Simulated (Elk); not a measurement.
Files that Elk wrote for CoO, in atomic units. All numbers below come from Elk 11.2.3 with local patches, DFT, PBE, all-electron APW+lo, Dirac cores, scalar-relativistic bands.

```xyz
2
Lattice="-1.5080 1.5080 2.1072 1.5080 -1.5080 2.1072 1.5080 1.5080 -2.1072" Properties=species:S:1:pos:R:3 pbc="T T T"
Co    0.0000    0.0000    0.0000
O     0.0000    0.0000    2.1072
```

The cell comes from COD entry 1528838, which wasn't checked; take it as a given geometry.

Numerical set-up: a Γ-centred 13×13×13 k mesh, Fermi–Dirac smearing of 0.0816 eV, R·Kmax = 8 on the mean sphere radius, lmax = 10, spin-polarised from start moments Co1 up, ending with a cell moment of 2.86 μB; no run of a second program bears this one out, and levels, gaps and moments can depend on Elk's basis and start.

Semilocal functionals without U often leave such compounds metallic or with too small a gap, and the real magnetic order may differ.

LINENGY.OUT

```
Species : 1 (Co), atom : 1
 APW functions :
  l = 0, energy derivative = 0 :   0.1500000000    
  l = 1, energy derivative = 0 :   0.1500000000    
  l = 2, energy derivative = 0 :   0.1500000000    
  l = 3, energy derivative = 0 :   0.1500000000    
  l = 4, energy derivative = 0 :   0.1500000000    
  l = 5, energy derivative = 0 :   0.1500000000    
  l = 6, energy derivative = 0 :   0.1500000000    
  l = 7, energy derivative = 0 :   0.1500000000    
  l = 8, energy derivative = 0 :   0.1500000000    
  l = 9, energy derivative = 0 :   0.1500000000    
  l = 10, energy derivative = 0 :   0.1500000000    
 local-orbital functions :
  l.o. = 1, l = 0, energy derivative = 0 :   0.1500000000    
  l.o. = 1, l = 0, energy derivative = 1 :   0.1500000000    
  l.o. = 2, l = 1, energy derivative = 0 :   0.1500000000    
  l.o. = 2, l = 1, energy derivative = 1 :   0.1500000000    
  l.o. = 3, l = 2, energy derivative = 0 :   0.1500000000    
  l.o. = 3, l = 2, energy derivative = 1 :   0.1500000000    
  l.o. = 4, l = 1, energy derivative = 0 :   0.1500000000    
  l.o. = 4, l = 1, energy derivative = 0 :   -1.852217025    
  l.o. = 5, l = 2, energy derivative = 0 :   0.1500000000    
  l.o. = 5, l = 2, energy derivative = 0 :   0.2817372358    
  l.o. = 6, l = 2, energy derivative = 0 :   0.1500000000    
  l.o. = 6, l = 2, energy derivative = 1 :   0.1500000000    
  l.o. = 6, l = 2, energy derivative = 2 :   0.1500000000    
Species : 2 (O), atom : 1
 APW functions :
  l = 0, energy derivative = 0 :   0.1500000000    
  l = 1, energy derivative = 0 :   0.1500000000    
  l = 2, energy derivative = 0 :   0.1500000000    
  l = 3, energy derivative = 0 :   0.1500000000    
  l = 4, energy derivative = 0 :   0.1500000000    
  l = 5, energy derivative = 0 :   0.1500000000    
  l = 6, energy derivative = 0 :   0.1500000000    
  l = 7, energy derivative = 0 :   0.1500000000    
  l = 8, energy derivative = 0 :   0.1500000000    
  l = 9, energy derivative = 0 :   0.1500000000    
  l = 10, energy derivative = 0 :   0.1500000000    
 local-orbital functions :
  l.o. = 1, l = 0, energy derivative = 0 :   0.1500000000    
  l.o. = 1, l = 0, energy derivative = 1 :   0.1500000000    
  l.o. = 2, l = 1, energy derivative = 0 :   0.1500000000    
  l.o. = 2, l = 1, energy derivative = 1 :   0.1500000000    
  l.o. = 3, l = 0, energy derivative = 0 :   0.1500000000    
  l.o. = 3, l = 0, energy derivative = 0 :  -0.1108591094    
  l.o. = 4, l = 1, energy derivative = 0 :   0.1500000000    
  l.o. = 4, l = 1, energy derivative = 1 :   0.1500000000    
  l.o. = 4, l = 1, energy derivative = 2 :   0.1500000000
```

EVALCORE.OUT

```
Species :    1 (Co), atom :    1
 n =  1, l =  0, k =  1 :   -278.4204009    
 n =  2, l =  0, k =  1 :   -32.45675616    
 n =  2, l =  1, k =  1 :   -28.08060428    
 n =  2, l =  1, k =  2 :   -27.53573739    
 n =  3, l =  0, k =  1 :   -3.201198285    
Species :    2 (O), atom :    1
 n =  1, l =  0, k =  1 :   -18.31858063
```

EFG.OUT

```
(electric field gradient tensor is in Cartesian coordinates)
Species :    1 (Co), atom :    1
 EFG tensor :
  0.3356248795E-01 -0.5403265614E-16 -0.7776603257E-16
 -0.5403265614E-16  0.3356248795E-01  0.7147230381E-16
 -0.7776603257E-16  0.7147230381E-16 -0.6712497590E-01
 trace :   0.6245004514E-15
 eigenvalues :
 -0.6712497590E-01  0.3356248795E-01  0.3356248795E-01
Species :    2 (O), atom :    1
 EFG tensor :
  0.1100325752E-01 -0.3275498495E-16  0.7850645042E-16
 -0.3275498495E-16  0.1100325752E-01 -0.1589518230E-15
  0.7850645042E-16 -0.1589518230E-15 -0.2200651504E-01
 trace :   0.1040834086E-16
 eigenvalues :
 -0.2200651504E-01  0.1100325752E-01  0.1100325752E-01
```

(1) Convert the first atom's largest eigenvalue in EFG.OUT to Vzz in SI units.

(2) The reference level, the Fermi level, lies at 0.30249 Ha. How far below it, in eV, is the 2p1/2 level of the first atom?

Results:

(1) Elk prints second derivatives of an electron's potential energy, so Vzz = −(-0.0671) × 9.7174×10²¹ V/m² = 0.65×10²¹ V/m².

(2) 772.34 eV.

Timing: the Elk run behind this (2 atoms in its input) needed 5.7 min (wall time) on one thread (processor not recorded).
